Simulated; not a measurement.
Density of states of NiO2 (C2/m, a = 4.823 Å, b = 2.785 Å, c = 5.110 Å, α = 90.00°, β = 108.23°, γ = 90.00°), in states per eV and primitive cell, averaged over bins of 0.5 eV. The calculation used an electronic-structure code, DFT PBEsol, scalar-relativistic, plane waves, PAW.

Cutoff 420 eV; k points 12×12×6 on the computed 3-atom cell (Γ-centred); Gaussian smearing, width 0.02 eV; no spin polarisation.

The cell is relaxed at this level. The states (both spins) are summed by tetrahedra on a 18×18×9 mesh at the self-consistent density. Energies are bin centres; the table starts no lower than −8 eV and ends at 6 eV, or lower where the solved bands end.

The gap is 1.04 eV at this level, with the zero inside it.

| E − E_F (eV) | total | O 2p | Ni 3d | O 2s | Ni 4s |
| --- | --- | --- | --- | --- | --- |
| -7.20 | 0.78 | 0.49 | 0.21 | 0.01 | 0.06 |
| -6.70 | 2.07 | 1.28 | 0.66 | 0.03 | 0.07 |
| -6.20 | 3.20 | 1.76 | 1.36 | 0.03 | 0.02 |
| -5.70 | 3.19 | 1.76 | 1.30 | 0.08 | 0.04 |
| -5.20 | 2.55 | 1.62 | 0.74 | 0.09 | 0.07 |
| -4.70 | 1.55 | 0.90 | 0.57 | 0.03 | 0.02 |
| -4.20 | 3.89 | 2.10 | 1.60 | 0.13 | 0.03 |
| -3.70 | 1.92 | 1.12 | 0.75 | 0.02 | 0.01 |
| -3.20 | 1.07 | 0.57 | 0.48 | 0.01 | 0.00 |
| -2.70 | 1.44 | 0.91 | 0.50 | 0.02 | 0.00 |
| -2.20 | 4.25 | 1.23 | 2.93 | 0.04 | 0.04 |
| -1.70 | 4.25 | 1.96 | 2.19 | 0.05 | 0.03 |
| -1.20 | 4.30 | 2.12 | 2.11 | 0.02 | 0.02 |
| -0.70 | 1.55 | 0.75 | 0.78 | 0.01 | 0.00 |
| -0.20 | 0.00 | 0.00 | 0.00 | 0.00 | 0.00 |
| 0.30 | 0.01 | 0.00 | 0.00 | 0.00 | 0.00 |
| 0.80 | 2.84 | 1.46 | 1.27 | 0.09 | 0.00 |
| 1.30 | 3.72 | 2.09 | 1.55 | 0.06 | 0.00 |
| 1.80 | 1.43 | 0.86 | 0.56 | 0.00 | 0.00 |
| 2.30 | 0.00 | 0.00 | 0.00 | 0.00 | 0.00 |
| 2.80 | 0.00 | 0.00 | 0.00 | 0.00 | 0.00 |
| 3.30 | 0.00 | 0.00 | 0.00 | 0.00 | 0.00 |
| 3.80 | 0.00 | 0.00 | 0.00 | 0.00 | 0.00 |
| 4.30 | 0.00 | 0.00 | 0.00 | 0.00 | 0.00 |
| 4.80 | 0.00 | 0.00 | 0.00 | 0.00 | 0.00 |
| 5.30 | 0.00 | 0.00 | 0.00 | 0.00 | 0.00 |

The columns after the total are the Löwdin projections on the occupied valence shells of the potentials. The rest of the total lies in shells that are empty in the free atom, which aren't projected, and between the atoms.

The cell holds layers, and where no dispersion correction was added their binding is poorly described.

A ferromagnetic start lost its moments in a first run, so spin was left out; other magnetic orders weren't tried.

Cost: 1 run of about 2.1 core-minutes, on Intel Xeon Processor @ 2.50GHz (Skylake/Cascade Lake) (shared hosts).